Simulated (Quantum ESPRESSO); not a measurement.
A run of Quantum ESPRESSO 7.5 is set up as follows.

pw.in

```
&CONTROL
  calculation = 'vc-relax'
  prefix = 'pwscf'
  outdir = './tmp'
  pseudo_dir = './pseudo'
  tprnfor = .true.
  tstress = .true.
  disk_io = 'low'
  nstep = 40
  forc_conv_thr = 0.0004
  etot_conv_thr = 1d-05
/
&SYSTEM
  ibrav = 0
  nat = 2
  ntyp = 2
  ecutwfc = 76
  nbnd = 21
  occupations = 'smearing'
  smearing = 'fd'
  degauss = 0.00367493
/
&ELECTRONS
  conv_thr = 4d-10
  electron_maxstep = 120
  mixing_beta = 0.5
/
&IONS
  ion_dynamics = 'bfgs'
/
&CELL
  cell_dynamics = 'bfgs'
  press = 0
  press_conv_thr = 0.3
/
ATOMIC_SPECIES
Tl   204.3800 Tl.upf
Cl    35.4500 Cl.upf
CELL_PARAMETERS angstrom
   3.8340000000    0.0000000000    0.0000000000
   0.0000000000    3.8340000000    0.0000000000
   0.0000000000    0.0000000000    3.8340000000
ATOMIC_POSITIONS angstrom
Tl     0.0000000000    0.0000000000    0.0000000000
Cl     1.9170000000    1.9170000000    1.9170000000
K_POINTS automatic
7 7 7 0 0 0
```

Potentials or basis: PseudoDojo 0.4.1 SR LDA stringent.

Command:

```bash
$ OMP_NUM_THREADS=1 pw.x -in pw.in > pw.out
```

Task: Predict the relaxed cell.

Result: a = 3.692 Å, b = 3.692 Å, c = 3.692 Å, α = 90.00°, β = 90.00°, γ = 90.00°.

Task: Estimate the relaxed volume.

Result: 25.16 Å³/atom.

Task: Estimate the space group after relaxing (to 0.05 Å).

Result: Pm-3m (No. 221).

Final structure:
```cif
data_structure
_symmetry_space_group_name_H-M 'P 1'
_symmetry_Int_Tables_number 1
_cell_length_a 3.6917
_cell_length_b 3.6917
_cell_length_c 3.6917
_cell_angle_alpha 90.000
_cell_angle_beta 90.000
_cell_angle_gamma 90.000
_cell_volume 50.31
loop_
_atom_site_label
_atom_site_type_symbol
_atom_site_fract_x
_atom_site_fract_y
_atom_site_fract_z
_atom_site_occupancy
Tl1 Tl 0.00000 0.00000 0.00000 1
Cl1 Cl 0.50000 0.50000 0.50000 1
```

 Zero-point motion and thermal expansion aren't in these numbers.

Timing: the LDA cell relaxation behind this (2 atoms in its input) needed 2.1 min of wall time on one thread of Intel Xeon at 2.6 GHz (Ice Lake). The host was shared with other jobs, which can slow a run.
